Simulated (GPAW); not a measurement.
ZnS (Wurtzite-2H):

```
Zn S
1.0
     3.81100    0.00000    0.00000
    -1.90550    3.30042    0.00000
     0.00000    0.00000    6.23400
Zn S
2 2
Direct
  0.66667 0.33333 0.50000
  0.33333 0.66667 0.00000
  0.66667 0.33333 0.88500
  0.33333 0.66667 0.38500
```

| Quantity | Value |
| --- | --- |
| Program | GPAW 26.7.0 |
| Task | relaxation of cell and atoms |
| Functional | RPBE |
| Dispersion | D3(BJ) |
| Potentials or basis | the program's PAW data sets (release 1.2.1) made for this functional |
| Cutoff | 600 eV |
| Basis | pw |
| k mesh | 8 × 8 × 5 |
| Occupations | fermi-dirac, width 0.05 eV |
| Spin | no spin polarisation |

At the start: pressure -5.1 GPa; volume 19.60 Å³/atom.

Problem. How do energy, volume and symmetry change on relaxing?

Solution. Over 8 steps the energy falls by 29.2 meV/atom and the volume is 18.24 Å³/atom (-7.0 %); space group P6_3mc (No. 186, to 0.05 Å).

The path:
```
step  energy change (eV)  largest force (eV/Å)  pressure (GPa)  volume (Å³)
   1              0.0000                0.3481           -5.12        78.41
   2             -0.0236                0.2953           -4.75        77.89
   3             -0.0970                0.4039           -0.39        73.34
   4             -0.1084                0.1289           -1.46        74.24
   5             -0.1116                0.0998           -1.15        73.95
   6             -0.1166                0.0112            0.05        72.86
   7             -0.1166                0.0081            0.01        72.90
   8             -0.1167                0.0037           -0.04        72.94
```

Final structure:
```
CELL_PARAMETERS angstrom
3.72584 0.00000 0.00000
-1.86292 3.22667 0.00000
0.00000 0.00000 6.06723
ATOMIC_POSITIONS crystal
Zn 0.66667 0.33333 0.50446
Zn 0.33333 0.66667 0.00446
S 0.66667 0.33333 0.88055
S 0.33333 0.66667 0.38054
```

Caveat: the real-space grid changes only in steps as the cell moves.

Time and hardware: the RPBE+D3(BJ) cell relaxation behind this (4 atoms in its input) needed 3.1 min (wall time) on one thread of AMD EPYC 9R45 (Zen 5). The host was shared with other jobs.
